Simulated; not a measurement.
**Lu on a Zn site in ZnO, calculated**

Computed with a plane-wave PAW code (scalar-relativistic, PAW set soft_2): PBEsol, collinear spin where a state has unpaired electrons to hold, 420 eV cutoff, k-mesh 2×2×2 shifted by half a step.

The relaxed host crystal (Kohn–Sham gap 0.70 eV over the whole zone):

```cif
data_structure
_symmetry_space_group_name_H-M 'P 1'
_symmetry_Int_Tables_number 1
_cell_length_a 3.2305
_cell_length_b 3.2305
_cell_length_c 5.2139
_cell_angle_alpha 90.000
_cell_angle_beta 90.000
_cell_angle_gamma 120.000
_cell_volume 47.12
loop_
_atom_site_label
_atom_site_type_symbol
_atom_site_fract_x
_atom_site_fract_y
_atom_site_fract_z
_atom_site_occupancy
Zn1 Zn 0.66667 0.33333 0.50064 1
Zn2 Zn 0.33333 0.66667 0.00064 1
O1 O 0.66667 0.33333 0.87967 1
O2 O 0.33333 0.66667 0.37967 1
```

Supercell of 36 atoms, rows of the matrix [[1,-1,-1],[-2,-1,-1],[1,2,-1]] times the cell vectors; Lu on a Zn site at (0.667, 0.333, 0.501) in fractions of the cell above. Atoms are relaxed at the host's cell; charged cells sit in a uniform background.

Distances from the Lu atom (Å), by shell of the perfect crystal:

```csv
shell,perfect crystal,charge +1,charge 0
4 O,1.97,2.08,2.08
12 Zn,3.22 (3.21 to 3.23),3.28 (3.26 to 3.30),3.28 (3.25 to 3.30)
1 O,3.24,3.11,3.10
```

```tsv
charge	moment of the cell (μB)	moment on Lu (μB)	4f electrons on Lu	gap of the cell on the mesh (eV)	carriers
+1	0.00	0.00	–	2.05	none in the bands
0	0.49	0.00	14.0	0.00	in a band of the host or near its edge
```

On this mesh the host's own supercell has a gap of 1.98 eV.

Q: What do these numbers say about the valence and the carriers?

A: At charge 0 a carrier lies in a band of the host or at its edge (levels aligned by the semicore states), so it isn't shown to be bound to the defect (semilocal functionals spread carriers too far and can miss a bound one), and no level is taken from that state.

No formation energy is given, since the neutral cell holds a carrier in a band.

Relaxed cell at charge +1:

```
ZnO Lu_Zn charge 1
1.0
     4.8458   -2.7977   -5.2139
    -4.8458   -2.7977   -5.2139
     0.0000    5.5954   -5.2139
Lu Zn O
1 17 18
Direct
  0.2804 0.2804 0.9471
  0.9388 0.2769 0.2829
  0.6163 0.9388 0.9435
  0.6163 0.2769 0.6054
  0.2769 0.9388 0.2829
  0.9388 0.6163 0.9435
  0.9435 0.9435 0.6101
  0.6081 0.6081 0.2747
  0.2769 0.6163 0.6054
  0.2199 0.5628 0.2295
  0.8875 0.5565 0.5542
  0.5628 0.2199 0.2295
  0.5628 0.5628 0.8866
  0.2210 0.2210 0.5485
  0.8875 0.8875 0.2232
  0.8818 0.2210 0.8877
  0.5565 0.8875 0.5542
  0.2210 0.8818 0.8877
  0.1467 0.1467 0.8134
  0.8214 0.1506 0.1501
  0.4835 0.8214 0.8172
  0.4835 0.1506 0.4881
  0.1506 0.8214 0.1501
  0.8214 0.4835 0.8172
  0.8179 0.8179 0.4846
  0.4795 0.4795 0.1462
  0.1506 0.4835 0.4881
  0.0856 0.4389 0.1055
  0.7608 0.4315 0.4275
  0.4389 0.0856 0.1055
  0.4389 0.4389 0.7523
  0.0947 0.0947 0.4270
  0.7608 0.7608 0.0981
  0.7604 0.0947 0.7614
  0.4315 0.7608 0.4275
  0.0947 0.7604 0.7614
```

Caveats: semilocal functionals make gaps too small, which shifts levels too; small supercell, so energies and levels can be off by tenths of an eV; the atoms kept the symmetry of the start, so a distorted state could lie lower.

The numbers fit Lu³⁺ acting as a donor on the Zn²⁺ site. In the +1 cell the extra valence electron is gone, and the gap of 2.05 eV stays close to the host's 1.98 eV on the same mesh, giving no sign of a Lu-derived level deep in the gap. The 4f count of 14.0 doesn't settle the valence by itself, since Lu²⁺ would also have a filled 4f shell and hold its extra electron in 5d. The stronger evidence is that the neutral cell has no moment on Lu and the same Lu–O distance of 2.08 Å as the +1 cell. The added electron therefore probably occupies the Zn 4s-derived conduction band, and the fractional cell moment suggests a partly polarised band rather than a localised spin.

The expansion from 1.97 Å reflects the larger ionic radius of Lu³⁺, which pushes the surrounding oxygens outward. Whether Lu would yield free electrons in real ZnO also depends on compensation by acceptors such as zinc vacancies, which isn't tested here.

Cost: 6 of the runs behind this needed 1.5 to 85 s of wall time each (median 13 s), on 8 threads of Arm Neoverse V1. For example: PBEsol cell relaxation (4 atoms), 3.7 s; PBEsol single point (36 atoms), 4.7 s; PBEsol phonon run, 24 s; PBEsol relaxation (2 runs, 36 atoms), 21 to 85 s each. Launch command: `dft run input.yaml --threads 8 --pin off --max-ram 16384MiB --backend cpu --events-out ev --progress --plain --runs-dir out`. This isn't a like-for-like benchmark. The machines were shared, so the times are rough. The program was a development build.
